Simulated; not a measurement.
A relaxation computed with an electronic-structure code, from input to last step.

```yaml
crystal:
  lattice:
    - [3.9649274118, 0.0, 0.0]
    - [0.0, 3.9649274118, 0.0]
    - [0.0, 0.0, 6.0310270379]
  atoms:
    - { symbol: Mn, position: [0.0, 0.0, 0.0], spin: 2.14 }
    - { symbol: Mn, position: [0.5, 0.5, 0.0], spin: 2.14 }
    - { symbol: Al, position: [0.5, 0.0, 0.7057863761] }
    - { symbol: Al, position: [0.0, 0.5, 0.2942136239] }
    - { symbol: Ge, position: [0.5, 0.0, 0.2778542873] }
    - { symbol: Ge, position: [0.0, 0.5, 0.7221457127] }
basis:
  ecutwfc: 420
kpoints:
  mp_grid: { grid: [10, 10, 6] }
hamiltonian:
  xc: pbe
scf:
  occupations: { method: gaussian, width: 0.1 }
output:
  forces: true
  stress: true
  eigenvalues: true
  populations: true
magnetization:
  spin_polarized: true
relax:
  adjacent_minimum: "off"
  f_tol: 0.01
  max_steps: 30
  cell: { stress_tol: 0.1, fix: [volume] }
```

```bash
dft run input.yaml --threads 1 --pin off --max-ram 2560MiB --backend cpu --events-out ev --progress --plain --runs-dir out
```

The calculation used DFT PBE, scalar-relativistic, plane waves, PAW.

The volume is held at 1.06 times that of the relaxed cell.

Of 3 frames 3 are shown, positions in Å and forces in eV/Å; the SCF threshold varies from step to step. Steps run on the plane waves of an earlier cell, with a Pulay correction in the pressure. The basis is chosen afresh for the last frame, the zero of the energies, and at times for earlier ones too; energy and pressure step there, also at an unchanged geometry.

```xyz
6
Lattice="3.9649 0.0000 0.0000 0.0000 3.9649 0.0000 0.0000 0.0000 6.0310" Properties=species:S:1:pos:R:3:forces:R:3 pbc="T T T" step=1 free_energy_over_end_meV_per_atom=0.03 pressure_GPa=-5.80
Mn    0.0000    0.0000    0.0000    0.0000    0.0000    0.0000
Mn    1.9825    1.9825    0.0000    0.0000    0.0000    0.0000
Al    1.9825    0.0000    4.2566    0.0000    0.0000    0.0170
Al    0.0000    1.9825    1.7744    0.0000    0.0000   -0.0170
Ge    1.9825    0.0000    1.6757    0.0000    0.0000   -0.0101
Ge    0.0000    1.9825    4.3553    0.0000    0.0000    0.0101
6
Lattice="3.9679 0.0000 0.0000 0.0000 3.9679 0.0000 0.0000 0.0000 6.0219" Properties=species:S:1:pos:R:3:forces:R:3 pbc="T T T" step=2 free_energy_over_end_meV_per_atom=0.00 pressure_GPa=-5.78
Mn    0.0000    0.0000    0.0000    0.0000    0.0000    0.0000
Mn    1.9840    1.9840    0.0000    0.0000    0.0000    0.0000
Al    1.9840    0.0000    4.2525    0.0000    0.0000    0.0052
Al    0.0000    1.9840    1.7694    0.0000    0.0000   -0.0052
Ge    1.9840    0.0000    1.6724    0.0000    0.0000   -0.0013
Ge    0.0000    1.9840    4.3495    0.0000    0.0000    0.0013
6
Lattice="3.9679 0.0000 0.0000 0.0000 3.9679 0.0000 0.0000 0.0000 6.0219" Properties=species:S:1:pos:R:3:forces:R:3 pbc="T T T" step=3 free_energy_over_end_meV_per_atom=0.00 pressure_GPa=-5.78
Mn    0.0000    0.0000    0.0000    0.0000    0.0000    0.0000
Mn    1.9840    1.9840    0.0000    0.0000    0.0000    0.0000
Al    1.9840    0.0000    4.2525    0.0000    0.0000    0.0052
Al    0.0000    1.9840    1.7694    0.0000    0.0000   -0.0052
Ge    1.9840    0.0000    1.6724    0.0000    0.0000   -0.0013
Ge    0.0000    1.9840    4.3495    0.0000    0.0000    0.0013
```

Only parallel moments were tried here.

Run time: the PBE fixed-volume relaxation behind this (6 atoms in its input) took 80 s (wall time) on one thread (processor not recorded). The program was a development build.
